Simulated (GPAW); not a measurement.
Here is a GPAW 26.7.0 calculation.

The input run.py:

```python
from ase.filters import FrechetCellFilter
from ase.io import write
from ase.optimize import BFGS
from ase.spacegroup import crystal
from gpaw import GPAW, PW, setup_paths

setup_paths.insert(0, '.')

# Cd 2b
# S 2b
atoms = crystal(['Cd', 'S'],
                basis=[[0.6666666667, 0.3333333333, 0.5],
                       [0.6666666667, 0.3333333333, 0.875]],
                spacegroup=186, setting=1,  # P6_3mc
                cellpar=[4.15, 4.15, 6.737, 90.0, 90.0, 120.0],
                primitive_cell=True)

calc = GPAW(mode=PW(600),
            xc='GGA_X_OPTX+GGA_C_LYP',
            kpts={'size': (5, 5, 3), 'gamma': True},
            occupations={'name': 'fermi-dirac', 'width': 0.05},
            nbands=31,
            convergence={'density': 1e-06, 'energy': 1e-06, 'eigenstates': 1e-10},
            eigensolver='davidson',
            maxiter=150,
            txt='gpaw.txt')
atoms.calc = calc
opt = BFGS(FrechetCellFilter(atoms), trajectory='relax.traj', logfile='-')
done = opt.run(fmax=0.02, steps=60)
calc.write('gs.gpw')
write('result.traj', atoms)
print('Converged:', done)
print('Cell:', atoms.cell.cellpar().round(4))
print('Volume:', round(atoms.get_volume(), 4))
print(atoms.get_scaled_positions().round(5))
```

Potentials or basis: PAW data sets generated in the run's folder for this functional, pw.

Run with:

```bash
$ gpaw-setup -f GGA_X_OPTX+GGA_C_LYP Cd S
$ OMP_NUM_THREADS=1 python run.py
```

Task: Estimate the relaxed volume.

Result: 27.03 Å³/atom.

Task: Estimate the relaxed cell.

Result: a = 4.249 Å, b = 4.249 Å, c = 6.916 Å, α = 90.00°, β = 90.00°, γ = 120.00°.

Task: Estimate the space group after relaxing (to 0.05 Å).

Result: P6_3mc (No. 186).

Final structure:
```xyz
4
Lattice="4.2490 0.0000 0.0000 -2.1245 3.6797 0.0000 0.0000 0.0000 6.9165" Properties=species:S:1:pos:R:3 pbc="T T T"
Cd    2.1245    1.2266    3.4511
Cd    0.0000    2.4531   -0.0072
S     2.1245    1.2266    6.0591
S     0.0000    2.4531    2.6008
```

Caveat: the real-space grid changes only in steps as the cell moves. Zero-point motion and thermal expansion aren't in these numbers.

Time and hardware: the OLYP cell relaxation behind this (4 atoms in its input) took 1.8 min of wall time on one thread of Arm Neoverse V2. The host was shared with other jobs.
